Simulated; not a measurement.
# Elastic constants of ZnNi: input and output

Computed with DFT PBEsol, scalar-relativistic, plane waves, PAW.

Launched with:
```bash
dft run input.yaml --threads 1 --pin off --max-ram 3072MiB --backend cpu --events-out ev --progress --plain --runs-dir out
```

Input (bare energies are in eV):
```yaml
crystal:
  lattice:
    - [2.6641622369, 0.0, 0.0]
    - [0.0, 2.6641622369, 0.0]
    - [0.0, 0.0, 3.2355365755]
  atoms:
    - { symbol: Zn, position: [0.5, 0.5, 0.5] }
    - { symbol: Ni, position: [0.0, 0.0, 0.0] }
basis:
  ecutwfc: 420
kpoints:
  mp_grid: { grid: [16, 16, 14] }
hamiltonian:
  xc: pbesol
scf:
  occupations: { method: fermi_dirac, width: 0.15 }
output:
  forces: true
  stress: true
  eigenvalues: true
elastic:
  mode: relaxed_ion
  amplitude: 0.005
```

From the output:
```
--- Elastic constants: 4 strain directions × 4 members + reference (group order 16) ---
  dense FFT box of the reference and of every strained cell: 18×18×24
  strains applied: 11, 33, 23, 12; error gains: componentwise 1.00 (the most a stress slope's error grows in a printed constant), spectral 1.41 (1 for all six strains in a standard setting)
  C = ∂σ_k/∂η_j (tension-positive GPa; Voigt order 11 22 33 23 13 12):
       254.293    101.517    159.253      0.000      0.000     -0.000
       101.517    254.293    159.253      0.000      0.000     -0.000
       159.231    159.231    192.093      0.000      0.000     -0.000
         0.000      0.000      0.000    121.075      0.000      0.000
         0.000      0.000      0.000      0.000    121.075      0.000
        -0.000     -0.000      0.000      0.000      0.000     72.454
  reference stress σ⁰ (GPa):      0.001      0.001     -0.002     -0.000     -0.000     -0.000
  C* (energy form; C + prestress term) asymmetry max|C*_kj − C*_jk| = 2.522e-2 GPa — a small one proves nothing (zero by symmetry where the batch's group is 432, −43m or m−3m); a large one is finite-difference/SCF noise where every solve ...
  moduli (Voigt/Reuss/Hill, GPa): K = 171.19/171.14/171.17   G = 81.63/49.18/65.41   E = 174.05   ν = 0.331
  mechanically stable: yes (min eigenvalue of sym C = 34.33 GPa)
  strain η (Voigt 11):  stress-route row diagonal C_11 = 254.29 GPa, energy-path curvature d²(F+E_count+ΔE)/dδ²/Ω₀ = 254.30 GPa
    cells at ±δ against ±2δ: C11 254.39 and 254.68 GPa, apart by 0.11 % of the column's largest entry
         δ    σ_11 (GPa) F (eV) n_scf n_hpsi n_pw
    -1.000e-2      -2.6689       -9086.4498639       8  252079    460   relax 0 steps, max|allowed force component| 3.17e-30 eV/Å
    -5.000e-3      -1.3017       -9086.4512816       4  197268    460   relax 0 steps, max|allowed force component| 9.86e-32 eV/Å
     5.000e-3       1.2422       -9086.4512945       5  255811    467   relax 0 steps, max|allowed force component| 3.35e-30 eV/Å
     1.000e-2       2.4246       -9086.4499770       7  212310    471   relax 0 steps, max|allowed force component| 6.74e-29 eV/Å
  strain η (Voigt 33):  stress-route row diagonal C_33 = 192.09 GPa, energy-path curvature d²(F+E_count+ΔE)/dδ²/Ω₀ = 192.26 GPa
    cells at ±δ against ±2δ: C23 159.29 and 159.38 GPa, apart by 0.05 % of the column's largest entry
         δ    σ_33 (GPa) F (eV) n_scf n_hpsi n_pw
    -1.000e-2      -1.9695       -9086.4503431       8  137359    460   relax 0 steps, max|allowed force component| 1.33e-29 eV/Å
    -5.000e-3      -0.9741       -9086.4513974       4  106898    460   relax 0 steps, max|allowed force component| 1.21e-29 eV/Å
     5.000e-3       0.9471       -9086.4514040       5  143086    466   relax 0 steps, max|allowed force component| 1.27e-29 eV/Å
     1.000e-2       1.8746       -9086.4503931       7  116861    466   relax 0 steps, max|allowed force component| 5.52e-30 eV/Å
  strain η (Voigt 23):  stress-route row diagonal C_44 = 121.08 GPa, energy-path curvature d²(F+E_count+ΔE)/dδ²/Ω₀ = 121.09 GPa
    cells at ±δ against ±2δ: C44 121.07 and 121.06 GPa, apart by 0.01 % of the column's largest entry
         δ    σ_23 (GPa) F (eV) n_scf n_hpsi n_pw
    -1.000e-2      -1.2106       -9086.4508774       8  386420    462   relax 0 steps, max|allowed force component| 0.00e0 eV/Å
    -5.000e-3      -0.6054       -9086.4515289       4  321317    462   relax 0 steps, max|allowed force component| 0.00e0 eV/Å
     5.000e-3       0.6054       -9086.4515289       4  313316    462   relax 0 steps, max|allowed force component| 0.00e0 eV/Å
     1.000e-2       1.2106       -9086.4508774       7  389237    462   relax 0 steps, max|allowed force component| 0.00e0 eV/Å
  strain η (Voigt 12):  stress-route row diagonal C_66 = 72.45 GPa, energy-path curvature d²(F+E_count+ΔE)/dδ²/Ω₀ = 72.32 GPa
    cells at ±δ against ±2δ: C66 72.46 and 72.48 GPa, apart by 0.03 % of the column's largest entry
         δ    σ_12 (GPa) F (eV) n_scf n_hpsi n_pw
    -1.000e-2      -0.7248       -9086.4512253       8  217617    462   relax 0 steps, max|allowed force component| 1.34e-29 eV/Å
    -5.000e-3      -0.3623       -9086.4516142       4  179925    461   relax 0 steps, max|allowed force component| 3.16e-30 eV/Å
     5.000e-3       0.3623       -9086.4516142       4  175691    461   relax 0 steps, max|allowed force component| 1.26e-29 eV/Å
     1.000e-2       0.7248       -9086.4512253       7  225492    462   relax 0 steps, max|allowed force component| 1.26e-29 eV/Å
```

The run took 4.5 min on 1 thread of Arm Neoverse V2 (shared host), peak memory 0.71 GiB.

In a metal, frequencies and elastic constants depend on the k mesh and the smearing, soft modes and shear constants most. Spin polarisation was left out, and a magnetic state may lie lower.